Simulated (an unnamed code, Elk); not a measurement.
# Response of BaS to small distortions

```
Ba S
1.0
     0.00000    3.19375    3.19375
     3.19375    0.00000    3.19375
     3.19375    3.19375    0.00000
Ba S
1 1
Direct
  0.00000 0.00000 0.00000
  0.50000 0.50000 0.50000
```

Atom numbers follow the list: Ba1, S2.

The conventional cell has a = 6.388 Å, b = 6.388 Å, c = 6.388 Å, α = 90.00°, β = 90.00°, γ = 90.00°. Ba (atom 1) is surrounded by 6 S at 3.19 Å. S (atom 2) is surrounded by 6 Ba at 3.19 Å.

The cell is COD entry 9008600, as deposited and not checked against the literature; nothing was relaxed.

No spin–orbit coupling, which matters for the heavy atoms here.

Computed with Elk 11.2.3 with local patches, DFT, PBE, all-electron APW+lo, Dirac cores, scalar-relativistic bands.

Settings: a Γ-centred 7×7×7 k mesh, Fermi–Dirac smearing of 0.0136 eV, R·Kmax = 8 on the mean sphere radius, lmax = 10, no spin polarisation; local orbitals for empty d or f shells were added to the species files; the unnamed code's LAPW agrees with Elk's plain run of this crystal within 0.15 eV in the gap (where the two part, Elk's levels and gaps are left out).

x, y and z are the Cartesian axes of the cell as listed; fractional coordinates follow a strain, and an engineering shear is twice the off-diagonal strain component.

Vzz stands for the principal value of largest size of the field-gradient tensor, whatever its axis.

No spin–orbit coupling: at heavy atoms the gradients can be off by tens of per cent for that reason.

**Question.** One change gave: Vzz in 10²¹ V/m²: Ba1 0 → -1.40 (η = 0.00), S2 0 → 0.29 (η = 0.00); gap on the k mesh 2.27 → 2.24 eV. Which change was it?
A. equal xy, yz and zx engineering shear strains of -1 %
B. equal xy, yz and zx engineering shear strains of -2 %
C. equal xy, yz and zx engineering shear strains of +2 %
D. equal xy, yz and zx engineering shear strains of +3 %
E. equal xy, yz and zx engineering shear strains of -3 %

**Answer.** C. For equal xy, yz and zx engineering shear strains of -3 %: Vzz in 10²¹ V/m²: Ba1 0 → 2.07 (η = 0.00), S2 0 → -0.37 (η = 0.00); gap on the k mesh 2.27 → 2.19 eV. For equal xy, yz and zx engineering shear strains of -1 %: Vzz in 10²¹ V/m²: Ba1 0 → 0.71 (η = 0.00), S2 0 → -0.13 (η = 0.00); gap on the k mesh 2.27 → 2.25 eV. For equal xy, yz and zx engineering shear strains of -2 %: Vzz in 10²¹ V/m²: Ba1 0 → 1.39 (η = 0.00), S2 0 → -0.26 (η = 0.00); gap on the k mesh 2.27 → 2.22 eV. For equal xy, yz and zx engineering shear strains of +3 %: Vzz in 10²¹ V/m²: Ba1 0 → -2.12 (η = 0.00), S2 0 → 0.45 (η = 0.00); gap on the k mesh 2.27 → 2.22 eV.

Wall time of the runs with 2 atoms in the input: unnamed code, 15 s. They ran on one thread of various Arm Neoverse and Intel Xeon processors. The times give a sense of scale. The hosts were shared, so the times are rough. The unnamed code was a development build.
